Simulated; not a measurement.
# Cd2TeSe: a fit and a missing row

Cd2TeSe, P3m1, a = 4.486 Å, c = 7.341 Å. The structure is a Materials Project entry; whether it is the stable form wasn't checked. The program: r2SCAN, PAW, 500 eV, Γ-centred 9×9×4 mesh on 4 atoms, Gaussian smearing 0.02 eV; no spin polarisation. Shape and atoms are relaxed at each volume; pressure is positive in compression.

```
V (Å³/atom) P (GPa)
     30.069     3.19
     31.029     1.46
     31.989     0.00
     32.948    -1.23
     33.908        ?
```

**Question.** Take V0 = 31.989 Å³/atom, fit the third-order Birch–Murnaghan form to the other rows, and predict the missing pressure.

**Answer.** With the Eulerian strain f = ½[(V0/V)^(2/3) − 1] and y = P/[3f(1 + 2f)^(5/2)], the form is the line y = B0 + 1.5 B0 (B0′ − 4) f. Rows (f, y): 0.02106, 45.5; 0.01026, 45.1; -0.00975, 44.2. Means f = 0.007190, y = 44.933; Σ(Δf)² = 0.0004888, ΣΔfΔy = 0.02079; the slope is their ratio. y = 44.63 + 42.54 f GPa, so B0 = 44.6 GPa and B0′ = 4 + 2 × (42.54)/(3 × 44.63) = 4.64. At V = 33.908, f = -0.01905, y = 43.82 and P = -2.27 GPa. The run gave -2.28 GPa, so the fit is 0.01 GPa too high, a small miss on the scale of the series. The form still works here, 33 % of the fitted range beyond its end.

Cost: 5 runs of about 6.8 core-minutes in all, on Intel Xeon 6975P-C (Granite Rapids) (shared hosts).